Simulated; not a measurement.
Crystal: LaNiC2.

```
La Ni C
1.0
     3.99680    0.00000    0.00000
     0.00000    2.26940    3.05973
     0.00000   -2.26940    3.05973
La Ni C
1 1 2
Direct
  0.00000 0.00054 0.00054
  0.50000 0.61158 0.61158
  0.50000 0.15180 0.45108
  0.50000 0.45108 0.15180
```

The cell is a database's computed one.

* Program: an electronic-structure code
* Task: relaxation of cell and atoms
* Functional: LDA
* Potentials or basis: built-in PAW
* Cutoff: 420 eV (not typed: the program's choice for these potentials)
* k mesh: 7 × 7 × 7
* Occupations: fermi-dirac, width 0.05 eV
* Spin: collinear spin, ferromagnetic start
* Starting moments: [0.0, 1.0, 0.0, 0.0] μB

At the start: volume 13.88 Å³/atom.

Task: Where does the relaxation end?

Result: It ends after 10 steps and the volume is 13.17 Å³/atom (-5.1 %); space group Amm2 (No. 38, to 0.05 Å); moment 0.00 μB per cell.

The path:
```tsv
step	energy change (eV)	largest force (eV/Å)	volume (Å³)
1	0.0000	0.0621	55.51
2	-0.0440	0.2668	51.66
3	-0.0711	0.0955	52.96
4	-0.0738	0.0548	52.79
5	-0.0740	0.1513	52.71
6	-0.0744	0.0261	52.71
7	-0.0744	0.0007	52.71
8	-0.0704	0.0012	52.71
9	-0.0705	0.0003	52.67
10	-0.0705	0.0002	52.67
```

Final structure:
```cif
data_structure
_symmetry_space_group_name_H-M 'P 1'
_symmetry_Int_Tables_number 1
_cell_length_a 3.9249
_cell_length_b 3.7375
_cell_length_c 3.7375
_cell_angle_alpha 73.893
_cell_angle_beta 90.000
_cell_angle_gamma 90.000
_cell_volume 52.67
loop_
_atom_site_label
_atom_site_type_symbol
_atom_site_fract_x
_atom_site_fract_y
_atom_site_fract_z
_atom_site_occupancy
La1 La 0.00000 0.00097 0.00097 1
Ni1 Ni 0.50000 0.61140 0.61140 1
C1 C 0.50000 0.15033 0.45230 1
C2 C 0.50000 0.45230 0.15033 1
```

Caveat: the plane-wave basis is chosen anew once the cell has moved, so the energies of steps on either side of that aren't comparable; the PAW data sets come from PBE, with cores solved anew for the run's functional, which leaves a small shift of forces and pressure; the starting moments weren't kept.

The LDA cell relaxation behind this (4 atoms in its input) took 1.8 min on 2 threads of Intel Xeon Platinum 8259CL (Skylake/Cascade Lake), with a peak memory of 0.56 GiB. Launch command: `dft run input.yaml --threads 2 --pin off --max-ram 5632MiB --backend cpu --events-out ev --progress --plain --runs-dir out`. The host was shared, so the time is rough. The program was a development build.
